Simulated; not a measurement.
# CdTe (F-43m): relaxation of the atoms with BLYP+D4

Aim: the relaxation of the atoms of CdTe with BLYP+D4.

Everything below comes from runs of the program. Logs are shortened: lines on timing, memory, paths and dates and some standing lists are left out, and cuts for length are marked.

### Step 1. The undisturbed crystal

The structure is cubic, space group F-43m (No. 216). The conventional cell has a = 6.410 Å, b = 6.410 Å, c = 6.410 Å, α = 90.00°, β = 90.00°, γ = 90.00°. Around Te (site symmetry -43m) lie 4 Cd at 2.78 Å. Around Cd (site symmetry -43m) lie 4 Te at 2.78 Å.

### Step 2. Relaxation of the atoms, BLYP+D4 (atoms moved at random, drawn with an rms of 0.02 Å)

Input file input.yaml:

```yaml
crystal:
  lattice:
    - [0.0, 3.205, 3.205]
    - [3.205, 0.0, 3.205]
    - [3.205, 3.205, 0.0]
  atoms:
    - { symbol: Te, position: [0.747233, 0.753896, 0.754807] }
    - { symbol: Cd, position: [0.000483, 0.002475, -0.003157] }
kpoints:
  mp_grid: { grid: [5, 5, 5] }
scf:
  occupations: { method: fermi_dirac, width: 0.025 }
hamiltonian:
  xc: blyp
  dispersion: d4
  pseudopotentials: { kind: all_electron, lapw: { basis_error: 0.0005 } }
output:
  forces: true
  stress: true
relax:
  f_tol: 0.02
  max_steps: 60
```

Potentials or basis: all-electron LAPW, scalar-relativistic.

Launch:

```console
dft run input.yaml --threads 1 --pin off --max-ram 2560MiB --backend cpu --events-out ev --progress --plain --runs-dir out
```

The program printed:

```text
Warning: RAYON_NUM_THREADS=1 ignored (pool sized by the plan → 1); use --threads N
The last accepted step is kept in <dir> (removed where the run ends without a failure and the disk answers)
LAPW: plane waves up to 8.981 Å⁻¹, error target 5.0e-4 eV per atom; small_component_spin mean_spin; Cd in spheres of 1.340 Å, 30 of its electrons in bands, Dirac shells []; Te in spheres of 1.330 Å, 24 of its electrons in bands, Dirac shells [] (how accurate: hamiltonian.pseudopotentials.lapw.basis_error, Limitations)
Engine: dft, x86_64-unknown-linux-gnu
Pseudopotentials: kind: all_electron
Pseudopotential: Te, LAPW, valence charge 24, lapw/all_electron/scalar/gaussian/Te, Koelling and Harmon's equation, gaussian nucleus
Pseudopotential: Cd, LAPW, valence charge 30, lapw/all_electron/scalar/gaussian/Cd, Koelling and Harmon's equation, gaussian nucleus
Functional definition: BLYP
  parameter beta = 0.0042
  parameter a = 0.04918
  parameter b = 0.132
  parameter c = 0.2533
  parameter d = 0.349
  exchange = b88_x(beta = beta)
  correlation = lyp_c(a = a, b = b, c = c, d = d)
Crystal: 2 atoms, lattice volume = 65.844 Å³
Basis set: ecut = 307.315214341246 eV, 821 PW (Γ), exchange–correlation at level 2
Bands: 33, of which v1, the nominal top of the filled ones, is band 27 counted from 1 (26 counted from 0)
Symmetry: 1 space group operations
Space group: P1 (ITA 1), of the structure as read, at distance tolerance 4.0e-5 Å
k-points: 63 of 125 (time reversal used)
Non-local potential: Te, projectors of the file, none
Non-local potential: Cd, projectors of the file, none
Initial density: superposition of atomic densities (chi_scale 0.1, normalization cell, long waves kept (reshape's long-wave potential 0.00 eV rms))
Initial wavefunctions: plane waves of lowest kinetic energy (no species holds an atomic orbital)
Functional: x = b88, c = lyp
iter 1 solved again at ethr=1.29e-3 eV; its pass at ethr=1.00e-1 eV (dr2=6.96e-1 eV) is discarded
SCF iter   1: F=—  HF=-337155.196245 eV  |F-HF|=—  |Δ(HF+E_count)|=         —  Δρ=2.20e-2  dr2=6.97e-1  ethr=1.29e-3  ⟨swp⟩=2.1  Hψ=12740  notcnv=0
preconditioner: auto → none  [insulator: Δε(μ)=1.131 eV  Ē_g=12.634 eV  σ=0.025 eV  W_gap=1.00  n_scr=14 (ndim 8)  ℏωp=19.4 eV  f_vac=0.251  D(μ)=0.00/eV (n_scr^D=0)  ε∞_Penn≈3.4]
iter 2 solved again at ethr=4.58e-5 eV; its pass at ethr=1.29e-3 eV (dr2=2.47e-2 eV) is discarded
SCF iter   2: F=—  HF=-337154.964265 eV  |F-HF|=—  |Δ(HF+E_count)|=   2.32e-1  Δρ=6.40e-3  dr2=2.48e-2  ethr=4.58e-5  ⟨swp⟩=2.0  Hψ=10472  notcnv=0
SCF iter   3: F=—  HF=-337154.940637 eV  |F-HF|=—  |Δ(HF+E_count)|=   2.36e-2  Δρ=3.72e-3  dr2=9.33e-3  ethr=4.58e-5  ⟨swp⟩=2.0  Hψ=6111  notcnv=0
SCF iter   4: F=—  HF=-337154.940265 eV  |F-HF|=—  |Δ(HF+E_count)|=   3.72e-4  Δρ=1.39e-3  dr2=1.42e-3  ethr=1.73e-5  ⟨swp⟩=2.0  Hψ=6014  notcnv=0
SCF iter   5: F=—  HF=-337154.940314 eV  |F-HF|=—  |Δ(HF+E_count)|=   4.96e-5  Δρ=2.66e-4  dr2=3.24e-5  ethr=2.63e-6  ⟨swp⟩=2.0  Hψ=5794  notcnv=0
SCF iter   6: F=-337154.940331 eV  HF=-337154.940329 eV  |F-HF|=1.68e-6  |Δ(HF+E_count)|=   1.48e-5  Δρ=4.57e-5  dr2=6.98e-7  ethr=5.99e-8  ⟨swp⟩=3.0  Hψ=5861  notcnv=0
SCF 1 converged in 6 iterations: F = -337154.940331 eV  dr2 = 6.98e-7
relax step   1: F+E_penalty+E_count = -337154.94033076 eV  Δ(F+E_penalty+E_count) = +0.000e0 eV  max|allowed force component| = 1.603e-1 eV/Å  Δτ_max = 0.0000 Å  (6 SCF iters, dr2 threshold 1.00e-5 eV, accepted)
Initial density: handed on by an earlier stage of this run
Initial wavefunctions: those handed on with the density
iter 1 solved again at ethr=4.11e-6 eV; its pass at ethr=1.00e-1 eV (dr2=2.22e-3 eV) is discarded
SCF iter   1: F=—  HF=-337154.941669 eV  |F-HF|=—  |Δ(HF+E_count)|=         —  Δρ=1.22e-3  dr2=1.69e-3  ethr=4.11e-6  ⟨swp⟩=4.0  Hψ=11415  notcnv=0
preconditioner: auto → none  [insulator: Δε(μ)=0.753 eV  Ē_g=13.000 eV  σ=0.025 eV  W_gap=1.00  n_scr=14 (ndim 8)  ℏωp=19.4 eV  f_vac=0.281  D(μ)=0.00/eV (n_scr^D=0)  ε∞_Penn≈3.2]
iter 2 solved again at ethr=1.99e-7 eV; its pass at ethr=3.12e-6 eV (dr2=1.08e-4 eV) is discarded
SCF iter   2: F=—  HF=-337154.941228 eV  |F-HF|=—  |Δ(HF+E_count)|=   4.41e-4  Δρ=4.25e-4  dr2=1.07e-4  ethr=1.99e-7  ⟨swp⟩=2.0  Hψ=9957  notcnv=0
SCF iter   3: F=—  HF=-337154.941232 eV  |F-HF|=—  |Δ(HF+E_count)|=   4.31e-6  Δρ=1.76e-4  dr2=2.09e-5  ethr=1.99e-7  ⟨swp⟩=2.0  Hψ=5733  notcnv=0
SCF iter   4: F=-337154.941239 eV  HF=-337154.941238 eV  |F-HF|=7.86e-8  |Δ(HF+E_count)|=   6.10e-6  Δρ=2.29e-5  dr2=3.09e-7  ethr=3.87e-8  ⟨swp⟩=2.2  Hψ=5743  notcnv=0
SCF 2 converged in 4 iterations: F = -337154.941239 eV  dr2 = 3.09e-7
relax step   2: F+E_penalty+E_count = -337154.94123853 eV  Δ(F+E_penalty+E_count) = -9.078e-4 eV  max|allowed force component| = 1.342e-1 eV/Å  Δτ_max = 0.0312 Å  (4 SCF iters, dr2 threshold 1.61e-6 eV, accepted)
SCF iter   1: F=—  HF=-337154.943522 eV  |F-HF|=—  |Δ(HF+E_count)|=         —  Δρ=5.45e-4  dr2=3.47e-4  ethr=6.31e-6  ⟨swp⟩=4.0  Hψ=7770  notcnv=0
preconditioner: auto → none  [insulator: Δε(μ)=0.772 eV  Ē_g=13.000 eV  σ=0.025 eV  W_gap=1.00  n_scr=14 (ndim 8)  ℏωp=19.4 eV  f_vac=0.282  D(μ)=0.00/eV (n_scr^D=0)  ε∞_Penn≈3.2]
iter 2 solved again at ethr=3.65e-8 eV; its pass at ethr=6.43e-7 eV (dr2=1.97e-5 eV) is discarded
SCF iter   2: F=—  HF=-337154.943424 eV  |F-HF|=—  |Δ(HF+E_count)|=   9.79e-5  Δρ=1.82e-4  dr2=1.97e-5  ethr=3.65e-8  ⟨swp⟩=2.0  Hψ=9959  notcnv=0
SCF iter   3: F=—  HF=-337154.943423 eV  |F-HF|=—  |Δ(HF+E_count)|=   4.03e-7  Δρ=7.72e-5  dr2=4.03e-6  ethr=3.64e-8  ⟨swp⟩=2.0  Hψ=5733  notcnv=0
SCF iter   4: F=-337154.943424 eV  HF=-337154.943424 eV  |F-HF|=6.05e-9  |Δ(HF+E_count)|=   1.02e-6  Δρ=1.02e-5  dr2=6.16e-8  ethr=7.47e-9  ⟨swp⟩=2.0  Hψ=5734  notcnv=0
SCF 3 converged in 4 iterations: F = -337154.943424 eV  dr2 = 6.16e-8
relax step   3: F+E_penalty+E_count = -337154.94342431 eV  Δ(F+E_penalty+E_count) = -2.186e-3 eV  max|allowed force component| = 2.220e-3 eV/Å  Δτ_max = 0.0140 Å  (4 SCF iters, dr2 threshold 1.13e-6 eV, accepted)
iter 1 solved again at ethr=1.14e-10 eV; its pass at ethr=1.00e-1 eV (dr2=6.14e-8 eV) is discarded
SCF iter   1: F=—  HF=-337154.943424 eV  |F-HF|=—  |Δ(HF+E_count)|=         —  Δρ=1.02e-5  dr2=6.14e-8  ethr=1.14e-10  ⟨swp⟩=2.0  Hψ=8253  notcnv=0
preconditioner: auto → none  [insulator: Δε(μ)=0.773 eV  Ē_g=13.000 eV  σ=0.025 eV  W_gap=1.00  n_scr=14 (ndim 8)  ℏωp=19.4 eV  f_vac=0.282  D(μ)=0.00/eV (n_scr^D=0)  ε∞_Penn≈3.2]
SCF iter   2: F=-337154.943424 eV  HF=-337154.943424 eV  |F-HF|=9.26e-9  |Δ(HF+E_count)|=   4.95e-8  Δρ=4.34e-6  dr2=1.06e-8  ethr=1.14e-10  ⟨swp⟩=2.1  Hψ=5741  notcnv=0
SCF 4 converged in 2 iterations: F = -337154.943424 eV  dr2 = 1.06e-8
relax step   4: F+E_penalty+E_count = -337154.94342433 eV  Δ(F+E_penalty+E_count) = -2.020e-8 eV  max|allowed force component| = 2.234e-3 eV/Å  Δτ_max = 0.0000 Å  (2 SCF iters, accepted)
SCF converged after 2 iterations
Free energy (F): -337154.943424 eV
Harris-Foulkes:  -337154.943424 eV  (|F-HF|=9.26e-9)
Internal energy: -337154.943424 eV  (E = F + TS)
E sigma→0 (E₀):  -337154.943424 eV
Fermi energy:    10.147088 eV
--- Per-component energies (eV) ---
  E_band       = -5401.984519
  E_kinetic    = 354793.016099
  E_xc         = -9035.325488
  E_electrostatic = -682911.253888  (all electrons and nuclei)
  E_disp       = -1.380147  (pairwise vdW)
  E_smearing   = -0.000000  (= −TS)
  E_closure    = 0.000000  (closes the sum)
  E_atoms      = -337150.033386  (free atoms, spherical and without spin; not in F)
  Σ components = -337154.943424   (vs F -337154.943424, Δ=0.00e0)
  Basis errors (estimates in eV, not in F): energy 2.5e-4 per atom: plane waves 2.3e-4 (1.4e-4 summed), levels above the bands 1.2e-143, relativity 2.6e-8, radial functions 2.0e-5, core shells 2.4e-8; eigenvalues (radial functions only) 2.1e-7; not estimated: angular momenta, meshes, grids; target (lapw.basis_error) 5.0e-4; muffin-tin radii Cd 1.340 Å, Te 1.330 Å
--- Forces (eV/Å), atoms counted from 1 ---
  atom   1  Te     0.00035889     0.00088254    -0.00223260
  atom   2  Cd    -0.00036727    -0.00088658     0.00223445
  max |Σ_I F_I| component: 8.38e-6 eV/Å
--- Stress (GPa, compression-positive) ---
        2.994418       0.008500      -0.003407
        0.008500       2.994419      -0.001476
       -0.003407      -0.001476       2.994415
  P = ⅓ Tr σ = 2.9944 GPa (29.944 kbar)
--- Relaxed structure (4 steps of the walk, 4 accepted, 0 SCFs on fresh bases) ---
  F+E_penalty+E_count = -337154.94342433 eV   max|allowed force component| = 2.234e-3 eV/Å
  atoms:
    - { symbol: Te, position: [0.7488831222752245, 0.7532253139980823, 0.7507737922738663] }
    - { symbol: Cd, position: [-0.0011671222752244995, 0.0031456860019177285, 0.0008762077261338604] }
```

Run time: 2.1 min. Hardware: 1 thread of AMD EPYC 7R43 (Zen 3), shared host; peak memory 0.52 GiB.

What came out:

| Quantity | Value |
| --- | --- |
| Free energy | -337154.9434 eV |
| Energy gained by relaxing | 1.5 meV/atom |
| Ionic steps | 4 |
| Pressure after relaxing | 3.0 GPa |
| Band gap on the k mesh | 0.77 eV |

Forces in eV/Å, atoms in the order of the input:
```
Te   0.000  0.001 -0.002
Cd   0.000 -0.001  0.002
```

The path:
```csv
step,energy change (eV),largest force (eV/Å)
1,0.0000,0.1800
2,-0.0009,0.1562
3,-0.0031,0.0024
4,-0.0031,0.0024
```

Final structure:
```yaml
crystal:
  lattice:
    - [0.00000, 3.20500, 3.20500]
    - [3.20500, 0.00000, 3.20500]
    - [3.20500, 3.20500, 0.00000]
  atoms:
    - { symbol: Te, position: [0.74888, 0.75323, 0.75077] }
    - { symbol: Cd, position: [0.99883, 0.00315, 0.00088] }
```

Caveat: spin-orbit coupling is left out, which moves the levels of the heavy elements; an odd mesh through Γ misses points on the zone boundary, where band edges often lie.
